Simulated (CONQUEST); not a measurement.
# TaS2 (P6_3/mmc) in CONQUEST: single point with PBE

Aim: the single point of TaS2 with PBE.

Program: CONQUEST 1.3. These are calculated values, not measurements. Logs are shortened: lines on timing, memory, paths and dates and some standing lists are left out, and cuts for length are marked.

**1. The undisturbed crystal**

It takes space group P6_3/mmc (No. 194, hexagonal). Conventional cell: a = 3.339 Å, b = 3.339 Å, c = 12.551 Å, α = 90.00°, β = 90.00°, γ = 120.00°. Ta (site symmetry -6m2) has 6 S at 2.47 Å as nearest neighbours. S (site symmetry 3m) is surrounded by 3 Ta at 2.47 Å.

The cell is a database's computed one.

**2. Single point, PBE (atoms moved at random, drawn with an rms of 0.05 Å)**

Contents of Conquest_input:

```
IO.Title TaS2
IO.Coordinates coords.dat
IO.FractionalAtomicCoords T
IO.Iprint 2
IO.Iprint_init 1
General.NumberOfSpecies 2
General.PseudopotentialType hamann
AtomMove.TypeOfRun static
AtomMove.FullStress T
Grid.GridCutoff 120
DM.SolutionMethod ordern
DM.L_range 8
DM.LVariations 60
minE.LTolerance 1e-6
minE.SCTolerance 1e-5
SC.MaxIters 100
IO.AtomChargeOutput T
SC.KerkerPreCondition T
SC.KerkerFactor 0.3
SC.LinearMixingFactor 0.3
%block ChemicalSpeciesLabel
1 180.950 Ta
2 32.070 S
%endblock
```

Contents of coords.dat:

```
    6.3088888679     0.0000000000     0.0000000000
    0.0000000000    10.9273160595     0.0000000000
    0.0000000000     0.0000000000    23.7180914662
12
  0.4956805000   0.4909575000   0.2483190000 1 T T T
  0.9956805000   0.9909575000   0.2483190000 1 T T T
  0.0074370000   0.0001020000   0.7507550000 1 T T T
  0.5074370000   0.5001020000   0.7507550000 1 T T T
  0.0065405000   0.6623315000   0.6255300000 2 T T T
  0.5065405000   0.1623315000   0.6255300000 2 T T T
  0.0088430000   0.3467060000   0.1294660000 2 T T T
  0.5088430000   0.8467060000   0.1294660000 2 T T T
  0.4994030000   0.8316310000   0.3744900000 2 T T T
  0.9994030000   0.3316310000   0.3744900000 2 T T T
  0.4886860000   0.1603570000   0.8741360000 2 T T T
  0.9886860000   0.6603570000   0.8741360000 2 T T T
```

Potentials or basis: PseudoDojo NC PBE, SZ, linear scaling with L range 8 bohr, grid cutoff 120 Ha.

Command:

```sh
> OMP_NUM_THREADS=1 Conquest
```

Standard output:

```text
Simulation cell dimensions:     6.3089 a0 x    10.9273 a0 x    23.7181 a0

      Atomic coordinates (a0)
         Atom         X         Y         Z  Species
            1    3.1272    5.3648    5.8897        1
            2    6.2816   10.8285    5.8897        1
            3    0.0469    0.0011   17.8065        1
            4    3.2014    5.4648   17.8065        1
            5    0.0413    7.2375   14.8364        2
            6    3.1957    1.7738   14.8364        2
            7    0.0558    3.7886    3.0707        2
            8    3.2102    9.2522    3.0707        2
            9    3.1507    9.0875    8.8822        2
           10    6.3051    3.6238    8.8822        2
           11    3.0831    1.7523   20.7328        2
           12    6.2375    7.2159   20.7328        2
        This calculation includes non-local pseudopotentials,
         with a maximum core radius of      7.79231071

WARNING: S range greater than L !     16.207362501903      8.000000000000

    Job title: TaS2
    Job to be run: static calculation

    Ground state search:
      Support functions represented with PAO basis
      1:1 PAO to SF mapping
      Non-spin-polarised electrons
      Solving for the K matrix using order N with LNV

    Integration grid size:     32 x   60 x  120

    Integration grid spacing:  0.197 a0 x 0.182 a0 x 0.198 a0

    Number of species:  2
    --------------------------------------------------------
    |   #  mass (au)  Charge (e)  SF Rad (a0)  NSF  Label  |
    --------------------------------------------------------
    |   1    180.950      13.000        8.104   10  Ta     |
    |   2     32.070       6.000        6.325    4  S      |
    --------------------------------------------------------
          SCF tolerance:                 0.00001000
          SCF iterations:               100
          O(N) tolerance:                0.00000100
          O(N) iterations:               60

          Density Matrix range  =  8.0000 a0

    The functional used will be GGA PBE96

           radial cut-off to be used is taken to be max PAO cut-off radius for this species:    7.792311

           greatest ang. mom. for making density from PAOs:  2

           radial cut-off to be used is taken to be max PAO cut-off radius for this species:    6.083497

           greatest ang. mom. for making density from PAOs:  1
    Minimum blocs/proc is     3600. Maximum blocs/proc is     3600
    set_atom_dens: In set_atomic_density, electrons :     100.000000000000
    InvS: starting loop
    InvS: Iter:   1   omega:      0.97266 deltaomega:      0.97266 R:      0.11623
    InvS: Iter:   2   omega:      0.94696 deltaomega:     -0.02570 R:      0.11468
    InvS: Iter:   3   omega:      0.89983 deltaomega:     -0.04713 R:      0.11179
    InvS: Iter:   4   omega:      0.81918 deltaomega:     -0.08065 R:      0.10667
    InvS: Iter:   5   omega:      0.69515 deltaomega:     -0.12403 R:      0.09826
    InvS: Iter:   6   omega:      0.53078 deltaomega:     -0.16437 R:      0.08586
    InvS: Iter:   7   omega:      0.35152 deltaomega:     -0.17926 R:      0.06987
    InvS: Iter:   8   omega:      0.19924 deltaomega:     -0.15227 R:      0.05260
    InvS: Iter:   9   omega:      0.10185 deltaomega:     -0.09739 R:      0.03761
    InvS: Iter:  10   omega:      0.05106 deltaomega:     -0.05079 R:      0.02663
    InvS: Iter:  11   omega:      0.02729 deltaomega:     -0.02378 R:      0.01947
    InvS: Iter:  12   omega:      0.01330 deltaomega:     -0.01399 R:      0.01359
    InvS: Iter:  13   omega:      0.00456 deltaomega:     -0.00874 R:      0.00796
    InvS: Iter:  14   omega:      0.00226 deltaomega:     -0.00229 R:      0.00561
    InvS: Iter:  15   omega:      0.00295 deltaomega:      0.00068 R:      0.00640
    InvS: truncation error reached after  15 iterations

    Screened ion int: energy:    -245.594426526566 Ha

    new_SC_potl: Starting.  Tolerance:  0.10000E-04

    PulayMixSC: Starting Pulay mixing, A_up =  0.300 A_dn =  0.300
    PulayMixSC: Spin non-polarised calculation.
    PulayMixSC: with Kerker preconditioning, q0 =  0.300

    FindDM: tol:    0.0000010000  number of L iterations:    60
    InitMcW: electrons:      100.00 orbitals:      144.00
    InitMcW: SX is           71.693087
    InitMcW: SX/no is         0.995737
    InitMcW: mubar, lambda for spin = 1 are:        -0.529942        3.718136
    McWMin: iteration   1 energy for spin 1      -32.156791 Ha mid-point:         0.777838
    McWMin: rounding error found, spin:   1        0.777838      -32.156791        0.308323      -31.514257
    McWMin: after   2 iterations, energy is       -63.028514 Ha

    earlyDM: starting
    earlyDM: iteration:   1 Energy:       -64.243371 Ha Residual:     0.184167E+02
    earlyDM: dE        -1.033912 Ha linearity:         0.009975
    earlyDM: iteration:   2 Energy:       -65.286806 Ha Residual:     0.169444E+02
    earlyDM: transition to lateDM after   2 iterations
    lateDM:  iteration:   1 Energy:       -65.286806 Ha Residual:     0.745680E+01
    lateDM: R2 is     0.262581E+01
    lateDM: Residual before electron gradient correction:     0.565750E+01
    lateDM: New residual:     0.382549E+01
    lateDM:  iteration:   2 Energy:       -73.187668 Ha Residual:     0.382549E+01
    lateDM: R2 is     0.154434E+01
    lateDM: Residual before electron gradient correction:     0.265064E+01
    lateDM: New residual:     0.140177E+01
    lateDM:  iteration:   3 Energy:       -76.225774 Ha Residual:     0.140177E+01
    lateDM: R2 is     0.102349E+01
    lateDM: Residual before electron gradient correction:     0.166968E+01
    lateDM: New residual:     0.904014E+00
    lateDM:  iteration:   4 Energy:       -77.679224 Ha Residual:     0.904014E+00
    lateDM: R2 is     0.851285E+00
    lateDM: Residual before electron gradient correction:     0.118027E+01
    lateDM: New residual:     0.531107E+00
    lateDM:  iteration:   5 Energy:       -79.706260 Ha Residual:     0.531107E+00
    lateDM: R2 is     0.615764E+00
    lateDM: Residual before electron gradient correction:     0.816148E+00
    lateDM: New residual:     0.316034E+00
    lateDM:  iteration:   6 Energy:       -80.690431 Ha Residual:     0.316034E+00
    lateDM: R2 is     0.496524E+00
    lateDM: Residual before electron gradient correction:     0.604493E+00
    lateDM: New residual:     0.204273E+00
    lateDM:  iteration:   7 Energy:       -81.247211 Ha Residual:     0.204273E+00
    lateDM: R2 is     0.423857E+00
    lateDM: Residual before electron gradient correction:     0.497928E+00
    lateDM: New residual:     0.152334E+00
    lateDM:  iteration:   8 Energy:       -81.630170 Ha Residual:     0.152334E+00
    lateDM: R2 is     0.361701E+00
    lateDM: Residual before electron gradient correction:     0.369614E+00
    lateDM: New residual:     0.921016E-01
    lateDM:  iteration:   9 Energy:       -82.132658 Ha Residual:     0.921016E-01
    lateDM: R2 is     0.270439E+00
    lateDM: Residual before electron gradient correction:     0.292570E+00
    lateDM: New residual:     0.625653E-01
    lateDM:  iteration:  10 Energy:       -82.385364 Ha Residual:     0.625653E-01
    lateDM: R2 is     0.236167E+00
    lateDM: Residual before electron gradient correction:     0.209129E+00
    lateDM: New residual:     0.399386E-01
[... 26 further cycles ...]
    lateDM:  iteration:  37 Energy:       -82.917327 Ha Residual:     0.361888E-05
    lateDM: R2 is     0.194709E-02
    lateDM: Residual before electron gradient correction:     0.692108E-01
    lateDM: New residual:     0.355811E-05
    lateDM:  iteration:  38 Energy:       -82.917329 Ha Residual:     0.355811E-05
    lateDM: R2 is     0.193966E-02
    lateDM: Residual before electron gradient correction:     0.692386E-01
    lateDM: New residual:     0.335903E-05
    lateDM:  iteration:  39 Energy:       -82.917333 Ha Residual:     0.335903E-05
    lateDM: R2 is     0.181675E-02
    lateDM: Residual before electron gradient correction:     0.692107E-01
    lateDM: New residual:     0.275844E-05
    lateDM:  iteration:  40 Energy:       -82.917347 Ha Residual:     0.275844E-05
    lateDM: R2 is     0.158847E-02
    lateDM: Residual before electron gradient correction:     0.692570E-01
    lateDM: New residual:     0.224637E-05
    lateDM:  iteration:  41 Energy:       -82.917360 Ha Residual:     0.224637E-05
    lateDM: R2 is     0.145200E-02
    lateDM: Residual before electron gradient correction:     0.692497E-01
    lateDM: New residual:     0.183020E-05
    lateDM:  iteration:  42 Energy:       -82.917371 Ha Residual:     0.183020E-05
    lateDM: R2 is     0.130427E-02
    lateDM: Residual before electron gradient correction:     0.692751E-01
    lateDM: New residual:     0.156042E-05
    lateDM:  iteration:  43 Energy:       -82.917379 Ha Residual:     0.156042E-05
    lateDM: R2 is     0.128965E-02
    lateDM: Residual before electron gradient correction:     0.692777E-01
    lateDM: New residual:     0.153500E-05
    lateDM:  iteration:  44 Energy:       -82.917380 Ha Residual:     0.153500E-05
    lateDM: R2 is     0.127561E-02
    lateDM: Residual before electron gradient correction:     0.692916E-01
    lateDM: New residual:     0.147562E-05
    lateDM:  iteration:  45 Energy:       -82.917381 Ha Residual:     0.147562E-05
    lateDM: R2 is     0.119703E-02
    lateDM: Residual before electron gradient correction:     0.692731E-01
    lateDM: New residual:     0.122230E-05
    lateDM:  iteration:  46 Energy:       -82.917388 Ha Residual:     0.122230E-05
    lateDM: R2 is     0.103912E-02
    lateDM: Residual before electron gradient correction:     0.692961E-01
    lateDM: New residual:     0.908492E-06
[... 943 lines left out ...]
          Harris-Foulkes Energy            :      -347.667968703422673 Ha
          (TS=0 as O(N) or entropic contribution is negligible)
          DFT Total Energy                 :      -347.667968014671601 Ha
          Total number of electrons        :       100.000080839648163
    PulayMixSC: Pulay iteration    19 residual:              0.12651E-04

    FindDM: tol:    0.0000010000  number of L iterations:    60

    earlyDM: starting
    earlyDM: iteration:   1 Energy:       -84.394335 Ha Residual:     0.143025E+00
    earlyDM: dE        -0.000000 Ha linearity:         0.009497
    earlyDM: iteration:   2 Energy:       -84.394335 Ha Residual:     0.143020E+00
    earlyDM: transition to lateDM after   2 iterations
    lateDM:  iteration:   1 Energy:       -84.394335 Ha Residual:     0.426144E-06
    lateDM: R2 is     0.637223E-03
    lateDM: Residual before electron gradient correction:     0.143002E+00
    lateDM: New residual:     0.362643E-06

    lateDM: reached residual of     0.362643E-06 after   1 iterations

          Harris-Foulkes Energy            :      -347.667977001832014 Ha
          (TS=0 as O(N) or entropic contribution is negligible)
          DFT Total Energy                 :      -347.667968676690975 Ha
          Total number of electrons        :       100.000080822067972
    PulayMixSC: Pulay iteration    20 residual:              0.91762E-05
    PulayMixSC: Reached SCF tolerance of  0.91762E-05 after     20 iterations
      | Number of electrons      =       100.000081
      |* band energy as 2Tr[K.H] =       -84.394335318211844 Ha
      |  screened ion-ion energy =      -245.594426526565883 Ha
      |  Ha correction           =         1.721040096232549 Ha
      |  XC correction           =       -19.398509646745936 Ha
      |* Harris-Foulkes energy   =      -347.667977001832014 Ha
      |* DFT total energy        =      -347.667968676690975 Ha
      |  estimated accuracy      =        -0.000008325141039 Ha

    force: Forces on atoms (Ha/a0)
    force:  Atom   X              Y              Z
    force:     1   0.0111061970   0.0351137529   0.0279174023
    force:     2   0.0111062599   0.0351137831   0.0279174081
    force:     3  -0.0119689167  -0.0116485590  -0.0076153272
    force:     4  -0.0119688313  -0.0116486044  -0.0076153307
    force:     5  -0.0005700465   0.0045252794  -0.0607621325
    force:     6  -0.0005700574   0.0045252787  -0.0607621463
    force:     7  -0.0106679123  -0.0268151695  -0.0904906292
    force:     8  -0.0106678797  -0.0268151764  -0.0904906669
    force:     9  -0.0005560402  -0.0092898327   0.0610288361
    force:    10  -0.0005560907  -0.0092898174   0.0610288045
    force:    11   0.0125208501   0.0079705331   0.0705983211
    force:    12   0.0125208589   0.0079705351   0.0705983072

    force: Maximum force :        0.09049067(Ha/a0) on atom         8 in z direction
    force: Force Residual:        0.06353798 Ha/a0
    force: Total stress:        -60.49885160    -1.02548448    -2.18506391 GPa
                            -1.02443003   -55.58823416    -1.78655299
                            -2.22715366    -1.84131532   -42.24977813
    force: Average pressure:     52.77895463 GPa

    force: Finished force
    get_E_and_F: Change in energy during last step of electronic optimisation: -0.82984E-05

    BIBLIOGRAPHY: Please consider citing the following references in the conquest.bib file

    CONQUEST:         Bowler2002pt, Miyazaki2004, Nakata2020
    Basis:            Bowler2019
    DM:               Bowler:1999if, Bowler2001, Bowler2010
    Pseudopotentials: Hamann2013, Bowler2019
    XC functional:    Perdew1996

    Warnings written to file Conquest_warnings; please check
```

It took 7.6 min on 1 thread of Intel Xeon Platinum 8124M at 3.00GHz (Skylake/Cascade Lake), shared host; peak memory 0.71 GiB.

The run converged, but some of its settings lie outside the range that counts as converged, so its numbers aren't taken as properties of the crystal.

What came out:

| Quantity | Value |
| --- | --- |
| Free energy | -9460.5276 eV |
| Pressure | 52.8 GPa |
| Largest force | 4.884 eV/Å |
| Mulliken charges | Ta +0.86, +0.85; S -0.42, -0.43 e |

Caveat: the atomic basis is small; Mulliken charges move with the basis; the density matrix is cut off at a finite range, which raises the energy and shifts forces and pressure; the basis of atomic orbitals isn't converged, which shifts pressures, moduli and gaps.
